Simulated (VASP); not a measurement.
Runs of VASP 6.6.1 on CaCd. It takes space group Pm-3m (No. 221, cubic). The conventional cell has a = 3.809 Å, b = 3.809 Å, c = 3.809 Å, α = 90.00°, β = 90.00°, γ = 90.00°. Cd (site symmetry m-3m) has 8 Ca at 3.30 Å as nearest neighbours. Ca (site symmetry m-3m) has 8 Cd at 3.30 Å as nearest neighbours. The cell comes from a database or a generator and needn't be the stable form of this composition.

```tsv
task	level	potentials or basis	spin	cell	k mesh	cutoff (eV)	smearing	optimiser	gap on the mesh (eV)	pressure (GPa)	relaxed volume (Å³/atom)
core levels	r2SCAN+rVV10	VASP PAW PBE potentials, release 64 (Cd, Ca_sv)	off	as given	7 × 7 × 7	520	methfessel-paxton 0.2 eV	-	none	(b)	-
single point	RPBE	VASP PAW PBE potentials, release 64 (Cd, Ca_pv)	off	as given	7 × 7 × 7	500	gaussian 0.1 eV	-	none	2.8	-
relaxation of cell and atoms	PW91+D3(BJ)	VASP PAW PBE potentials, release 64 (Cd_sv_GW, Ca_sv_GW)	off	relaxed from: volume scaled by 1.08	7 × 7 × 7	680	gaussian 0.01 eV	vasp	none	0.0	27.11
relaxation of cell and atoms	RPBE+D4	VASP PAW PBE potentials, release 64 (Cd, Ca_pv)	collinear, ferromagnetic start	relaxed	7 × 7 × 7	580	methfessel-paxton 0.1 eV	-	none	0.1	(a)
single point	optB86b-vdW	VASP PAW PBE potentials, release 64 (Cd, Ca_sv)	SOC, no magnetisation	as given	5 × 5 × 5	520	tetrahedron	-	-	-0.7	-
```

Task: Estimate the missing entries.

Result: (a) 28.08; (b) -0.2.

Caveats: the PAW data sets were made with another functional, which shifts forces and pressure a little; pairwise dispersion overbinds metals, which lowers pressure and volume (some runs).

A k mesh can miss the band edges, and rows without SOC leave out spin-orbit coupling on Cd.

A gap of «none» marks a metal or a gap under the smearing width.

The runs don't all hold the same shells in valence.

Runs at the PBE level aren't shown here.

Cost: 5 timed runs behind this (inputs of 2 atoms) took 13 s to 8.5 min of wall time each (median 2 min), on one MPI rank of AMD EPYC 7R43 (Zen 3). Among them: RPBE single point, 13 s; RPBE+D4 cell relaxation, 51 s; optB86b-vdW single point with spin-orbit coupling, 3 min; PW91+D3(BJ) cell relaxation, 8.5 min. The times give a sense of scale, and aren't a controlled comparison. The hosts were shared, so the times are rough.
